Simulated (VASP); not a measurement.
# ZnO (P1) in VASP: reference runs

Aim: a first look at ZnO with PBE, on the cell as given.

Program: VASP 6.6.1. These are calculated values, not measurements. Logs are shortened: lines on timing, memory, paths and dates and some standing lists are left out, and cuts for length are marked.

**1. The cell of the first run**

The typed cell holds 2 atoms: a = 3.070 Å, b = 3.094 Å, c = 3.027 Å, α = 63.47°, β = 62.23°, γ = 62.29°.

The cell comes from a database or a generator and needn't be the stable form of this composition.

**2. Single point, PBE**

The input, INCAR:

```
SYSTEM = ZnO
PREC = Accurate
ENCUT = 520
EDIFF = 1E-7
ISMEAR = -1
SIGMA = 0.05
LREAL = .FALSE.
LASPH = .TRUE.
NELM = 80
ALGO = Normal
ISIF = 2
LWAVE = .FALSE.
LCHARG = .FALSE.
GGA = PE
NBANDS = 16
```

The input, KPOINTS:

```
regular mesh
0
G
  10 10 10
  0 0 0
```

The input, POSCAR:

```
ZnO
1.0
   -0.0779554800      2.1600576500      2.1802640100
    2.1597757900     -0.1103616900      2.2126702200
    2.1237086700      2.1563967300     -0.0742945600
Zn O
1 1
Direct
    0.9845877400      0.0168589400      0.9781076000
    0.5154122600      0.4831410600      0.5218924000
```

Potentials or basis: VASP PAW PBE potentials, release 64 (Zn, O).

Launch:

```console
$ cat potpaw_PBE.64/Zn/POTCAR potpaw_PBE.64/O/POTCAR > POTCAR
$ mpirun -np 1 vasp_std > vasp.out
```

OUTCAR:

```text
SYSTEM = ZnO
   PREC = Accurate
   ENCUT = 520
   EDIFF = 1E-7
   ISMEAR = -1
   LREAL = .FALSE.
   LASPH = .TRUE.
   NELM = 80
   ISIF = 2
   GGA = PE

 ion  position               nearest neighbor table
   1  0.985  0.017  0.978-   2 2.05   2 2.17   2 2.20   2 2.23   2 2.26   2 2.38
   2  0.515  0.483  0.522-   1 2.05   1 2.17   1 2.20   1 2.23   1 2.26   1 2.38

  LATTYP: Found a triclinic cell.
 ALAT       =     5.4356227816
 B/A-ratio  =     0.5797402664
 C/A-ratio  =     0.8149148248
 COS(alpha) =     0.0019115387
 COS(beta)  =     0.3889575424
 COS(gamma) =     0.8771932171

  Lattice vectors:

 A1 = (   2.2796196300,  -2.1637185700,  -4.4348225800)
 A2 = (   2.2016641500,  -0.0036609200,  -2.2545585700)
 A3 = (   0.1140226000,  -4.4268160700,   0.1067007700)

Analysis of symmetry for initial positions (statically):
=====================================================================
 Subroutine PRICEL returns:
 Original cell was already a primitive cell.

 Routine SETGRP: Setting up the symmetry group for a
 triclinic supercell.

 Subroutine GETGRP returns: Found  1 space group operations
 (whereof  1 operations were pure point group operations)
 out of a pool of  2 trial point group operations.

The static configuration has the point symmetry C_1 .

Analysis of symmetry for dynamics (positions and initial velocities):
=====================================================================
 Subroutine PRICEL returns:
 Original cell was already a primitive cell.

 Routine SETGRP: Setting up the symmetry group for a
 triclinic supercell.

 Subroutine GETGRP returns: Found  1 space group operations
 (whereof  1 operations were pure point group operations)
 out of a pool of  2 trial point group operations.

The dynamic configuration has the point symmetry C_1 .

 Subroutine INISYM returns: Found  1 space group operations
 (whereof  1 operations are pure point group operations),
 and found     1 'primitive' translations

----------------------------------------------------------------------------------------

                                     Primitive cell

  volume of cell :      21.5334

  direct lattice vectors                    reciprocal lattice vectors
    -0.077955480  2.160057650  2.180264010    -0.221200420  0.225673982  0.227168545
     2.159775790 -0.110361690  2.212670220     0.225788604 -0.214757328  0.220840075
     2.123708670  2.156396730 -0.074294560     0.233131531  0.226688438 -0.216251891

  length of vectors
     3.070094015  3.093981362  3.027491545     0.389183659  0.381931332  0.390516119

  position of ions in fractional coordinates (direct lattice)
     0.984587740  0.016858940  0.978107600
     0.515412260  0.483141060  0.521892400

  ion indices of the primitive-cell ions
   primitive index   ion index
                 1           1
                 2           2

----------------------------------------------------------------------------------------

 KPOINTS: regular mesh

Automatic generation of k-mesh.
 Grid dimensions read from file:
 generate k-points for:   10   10   10

 Generating k-lattice:

  Cartesian coordinates                     Fractional coordinates (reciprocal lattice)
    -0.022120042  0.022567398  0.022716855     0.100000000  0.000000000  0.000000000
     0.022578860 -0.021475733  0.022084008     0.000000000  0.100000000 -0.000000000
     0.023313153  0.022668844 -0.021625189     0.000000000 -0.000000000  0.100000000

  Length of vectors
     0.038918366  0.038193133  0.039051612

  Shift w.r.t. Gamma in fractional coordinates (k-lattice)
     0.000000000  0.000000000  0.000000000

 Subroutine IBZKPT returns following result:
 ===========================================

 Found    504 irreducible k-points:

 Following reciprocal coordinates:
            Coordinates               Weight
  0.000000  0.000000  0.000000      1.000000
  0.100000 -0.000000 -0.000000      2.000000
  0.200000 -0.000000 -0.000000      2.000000
  0.300000 -0.000000  0.000000      2.000000
  0.400000 -0.000000  0.000000      2.000000
  0.500000 -0.000000  0.000000      1.000000
[... 16 lines left out ...]
 -0.400000  0.200000  0.000000      2.000000
 -0.300000  0.200000 -0.000000      2.000000
 [... further k-points ...]
   k-points           NKPTS =    504   k-points in BZ     NKDIM =    504   number of bands    NBANDS=     16
   number of dos      NEDOS =    301   number of ions     NIONS =      2
   total plane-waves  NPLWV =  13824
   dimension x,y,z NGX =    24 NGY =   24 NGZ =   24
   dimension x,y,z NGXF=    48 NGYF=   48 NGZF=   48
   ions per type =               1   1
   NGX,Y,Z   is equivalent  to a cutoff of  13.00, 12.90, 13.18 a.u.
   NGXF,Y,Z  is equivalent  to a cutoff of  25.99, 25.79, 26.36 a.u.
 SYSTEM =  ZnO
   PREC   = accura    normal or accurate (medium, high low for compatibility)
   ISTART =      0    job   : 0-new  1-cont  2-samecut
   ICHARG =      2    charge: 1-file 2-atom 10-const
   ISPIN  =      1    spin polarized calculation?
   LNONCOLLINEAR =      F non collinear calculations
   LSORBIT =      F    spin-orbit coupling
   LASPH  =      T    aspherical Exc in radial PAW
   ENCUT  =  520.0 eV  38.22 Ry    6.18 a.u.   5.71  5.75  5.63*2*pi/ulx,y,z
   NELM   =     80;   NELMIN=  2; NELMDL= -5     # of ELM steps
   EDIFF  = 0.1E-06   stopping-criterion for ELM
   LREAL  =      F    real-space projection
   EDIFFG = 0.1E-05   stopping-criterion for IOM
   NSW    =      0    number of steps for IOM
   IBRION =     -1    ionic relax: 0-MD 1-quasi-New 2-CG
   NFREE  =      0    steps in history (QN), initial steepest desc. (CG)
   ISIF   =      2    stress and relaxation
   ISYM   =      2    0-nonsym 1-usesym 2-fastsym
   POTIM  = 0.5000    time-step for ionic-motion
   TEBEG  =    0.0;   TEEND  =   0.0 temperature during run
   PSTRESS=    0.0 pullay stress
   NELECT =      18.0000    total number of electrons
   NUPDOWN=      -1.0000    fix difference up-down
   EMIN   =  10.00;   EMAX   =-10.00  energy-range for DOS
   EFERMI =   0.00;   METHOD = LEGACY
   ISMEAR =    -1;   SIGMA  =   0.05  broadening in eV -4-tet -1-fermi 0-gaus
   EFERMI_NEDOS =   21; number of points for ismear=-14 and -15
   IALGO  =     38    algorithm
   IMIX   =      4    mixing-type and parameters
     AMIX     =   0.40;   BMIX     =  1.00
     AMIX_MAG =   1.60;   BMIX_MAG =  1.00
  volume/ion in A,a.u.               =      10.77        72.66
  Fermi-wavevector in a.u.,A,eV,Ry     =   1.542156  2.914251 32.357970  2.378244
  Thomas-Fermi vector in A             =   2.648000
   LORBIT       =      0    0 simple, 1 ext, 2 COOP (PROOUT), +10 PAW based schemes
   GGA     = PE    functional components
   LHFCALC =     F    Hartree Fock is set to
   AEXX    =    0.0000 exact exchange contribution
   IVDW    =     0    specifies the selected vdW correction
   LEPSILON=     F    determine dielectric tensor
   LRPA    =     F    only Hartree local field effects (RPA)
 non-spin polarized calculation
  energy-cutoff  :      520.00
  volume of cell :       21.53
 maximum number of plane-waves:       590
   NGX = 11   NGY = 11   NGZ = 11

 number of electron      17.9999997 magnetization

 Free energy of the ion-electron system (eV)
  ---------------------------------------------------
  ext. energy  EPLUGINS =         0.00000000
  ---------------------------------------------------
  free energy    TOTEN  =        -8.55808093 eV

  energy without entropy =       -8.55800870  energy(sigma->0) =       -8.55804482

 E-fermi :   2.1217     XC(G=0): -11.7617

 val. band max:        1.8510293682   @ k =   0.0000   0.5000   0.0000
 cond. band min:       2.2581545026   @ k =   0.0000   0.0000   0.0000
 fundamental gap:      0.4071251343
 Fermi energy:         2.1216547068

 k-point     1 :       0.0000    0.0000    0.0000
  band No.  band energies     occupation
      1     -15.9998      2.00000
      2      -3.0366      2.00000
      3      -3.0023      2.00000
      4      -2.9204      2.00000
      5      -2.8920      2.00000
      6      -2.7498      2.00000
[... 8 lines left out ...]
     15      20.2383      0.00000
     16      20.4631      0.00000

 k-point     2 :       0.1000   -0.0000   -0.0000
  band No.  band energies     occupation
      1     -15.9102      2.00000
      2      -3.1455      2.00000
      3      -3.0053      2.00000
      4      -2.9333      2.00000
      5      -2.8912      2.00000
      6      -2.7998      2.00000
[... 8 lines left out ...]
     15      20.1351      0.00000
     16      21.3167      0.00000

 k-point     3 :       0.2000   -0.0000   -0.0000
  band No.  band energies     occupation
      1     -15.6648      2.00000
      2      -3.4640      2.00000
      3      -3.1707      2.00000
      4      -3.0478      2.00000
      5      -2.8241      2.00000
      6      -2.7947      2.00000
[... 8 lines left out ...]
     15      20.7577      0.00000
     16      22.2171      0.00000

 k-point     4 :       0.3000   -0.0000    0.0000
  band No.  band energies     occupation
      1     -15.3356      2.00000
      2      -4.0205      2.00000
      3      -3.4411      2.00000
      4      -3.2677      2.00000
      5      -2.7323      2.00000
      6      -2.7079      2.00000
[... 8 lines left out ...]
     15      21.9225      0.00000
     16      23.5382      0.00000
[... 324 lines left out ...]
 k-point    22 :       0.5000    0.2000   -0.0000
  band No.  band energies     occupation
      1     -14.8901      2.00000
      2      -4.2791      2.00000
      3      -3.6256      2.00000
      4      -3.2475      2.00000
      5      -2.6910      2.00000
      6      -2.5844      2.00000
[... 8 lines left out ...]
     15      24.7975      0.00000
     16      26.7167      0.00000

 k-point    23 :      -0.4000    0.2000    0.0000
  band No.  band energies     occupation
      1     -14.8615      2.00000
      2      -4.4105      2.00000
      3      -3.5831      2.00000
      4      -3.3735      2.00000
      5      -2.6364      2.00000
      6      -2.6148      2.00000
[... 8 lines left out ...]
     15      24.2416      0.00000
     16      25.2778      0.00000

 k-point    24 :      -0.3000    0.2000   -0.0000
  band No.  band energies     occupation
      1     -15.0099      2.00000
      2      -4.3155      2.00000
      3      -3.4840      2.00000
      4      -3.3746      2.00000
      5      -2.6987      2.00000
      6      -2.6027      2.00000
[... 8 lines left out ...]
     15      23.4500      0.00000
     16      24.0530      0.00000

 [... further k-points ...]

------------------------ aborting loop because EDIFF is reached ----------------------------------------

  FORCE on cell =-STRESS in cart. coord.  units (eV):
  Direction    XX          YY          ZZ          XY          YZ          ZX
  --------------------------------------------------------------------------------------
  -------------------------------------------------------------------------------------
  Total       -1.0183495     -0.3318475     -1.1285785      0.5333116      0.4640941      0.1630284
  in kB      -75.7695982    -24.6908877    -83.9711094     39.6806816     34.5306008     12.1300197
  external PRESSURE =     -61.4771984 kB  Pullay stress =       0.0000000 kB

 VOLUME and BASIS-vectors are now :
 -----------------------------------------------------------------------------
  energy-cutoff  :      520.00
  volume of cell :       21.53
      direct lattice vectors                 reciprocal lattice vectors
    -0.077955480  2.160057650  2.180264010    -0.221200420  0.225673982  0.227168545
     2.159775790 -0.110361690  2.212670220     0.225788604 -0.214757328  0.220840075
     2.123708670  2.156396730 -0.074294560     0.233131531  0.226688438 -0.216251891

 POSITION                                       TOTAL-FORCE (eV/Angst)
 -----------------------------------------------------------------------------------
      2.03687      4.23409      2.11130         0.012735      0.272103     -0.006496
      2.11164      2.18541      2.15399        -0.012735     -0.272103      0.006496
 -----------------------------------------------------------------------------------
    total drift:                               -0.000488      0.000483      0.000545

  FREE ENERGIE OF THE ION-ELECTRON SYSTEM (eV)
  ---------------------------------------------------
  free  energy   TOTEN  =        -8.5580809339 eV

  energy  without entropy=       -8.5580087006  energy(sigma->0) =       -8.55804482
```

It took 48 s on 1 thread of Intel Xeon 6975P-C (Granite Rapids), shared host; peak memory 0.27 GiB.

What came out:

```yaml
Free_energy: -8.5581 eV
Pressure: -6.1 GPa
Largest_force: 0.272 eV/Å
Band_gap_on_the_k_mesh: 0.41 eV, indirect (least direct gap 1.13 eV)
```

Forces in eV/Å, atoms in the order of the input:
```
Zn   0.013  0.272 -0.006
O   -0.013 -0.272  0.006
```

Stress tensor (GPa, compression positive):
```
-7.58  3.97  1.21
 3.97 -2.47  3.45
 1.21  3.45 -8.40
```

A k mesh can miss the band edges.
